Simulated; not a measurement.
SiO2:

```
Si O
1.0
     5.06052    0.00000    0.00000
    -2.53026    4.38254    0.00000
     0.00000    0.00000    5.54135
Si O
3 6
Direct
  0.50000 0.00000 0.00000
  0.50000 0.50000 0.66667
  0.00000 0.50000 0.33333
  0.20861 0.79139 0.16667
  0.20861 0.41721 0.50000
  0.41721 0.20861 0.83333
  0.79139 0.20861 0.16667
  0.79139 0.58279 0.50000
  0.58279 0.79139 0.83333
```

The cell comes from a database or a generator and needn't be the stable form of this composition.

```yaml
Program: an electronic-structure code
Task: relaxation of cell and atoms
Functional: PBE
Dispersion: D3(BJ)
Potentials_or_basis: built-in PAW
Cutoff: "420 eV (not typed: the program's choice for these potentials)"
k_mesh: 6 × 6 × 5
Occupations: fermi-dirac, width 0.05 eV
Spin: no spin polarisation
```

At the start: volume 13.66 Å³/atom.

Task: How do energy, volume and symmetry change on relaxing?

Result: It ends after 7 steps and the volume is 13.83 Å³/atom (+1.3 %); space group P6_422 (No. 181, to 0.05 Å).

The path:
| step | energy change (eV) | largest force (eV/Å) | volume (Å³) |
| --- | --- | --- | --- |
| 1 | 0.0000 | 0.2522 | 122.90 |
| 2 | -0.0129 | 0.1780 | 123.82 |
| 3 | -0.0173 | 0.0767 | 124.84 |
| 4 | -0.0211 | 0.0039 | 124.43 |
| 5 | -0.0266 | 0.0039 | 124.43 |
| 6 | -0.0265 | 0.0000 | 124.47 |
| 7 | -0.0266 | 0.0000 | 124.47 |

Final structure:
```
Si O
1.0
     5.08060    0.00000    0.00000
    -2.54030    4.39993    0.00000
     0.00000    0.00000    5.56815
Si O
3 6
Cartesian
  2.5403 0.0000 0.0000
  1.2702 2.2000 3.7121
  -1.2702 2.2000 1.8560
  -0.9635 3.4895 0.9280
  0.0000 1.8208 2.7841
  1.5768 0.9104 4.6401
  3.5038 0.9104 0.9280
  2.5403 2.5792 2.7841
  0.9635 3.4895 4.6401
```

Caveat: the plane-wave basis is chosen anew once the cell has moved, so the energies of steps on either side of that aren't comparable; the pressure holds a Pulay correction of +0.6 GPa for the finite cutoff.

Time and hardware: the PBE+D3(BJ) cell relaxation behind this (9 atoms in its input) took 7.2 s of wall time on 4 threads of Intel Xeon 6975P-C (Granite Rapids), with a peak memory of 0.5 GiB. Command: `dft run input.yaml --threads 4 --pin off --max-ram 11264MiB --backend cpu --events-out ev --progress --plain --runs-dir out`. The host was shared, so the time is rough. The program was a development build.
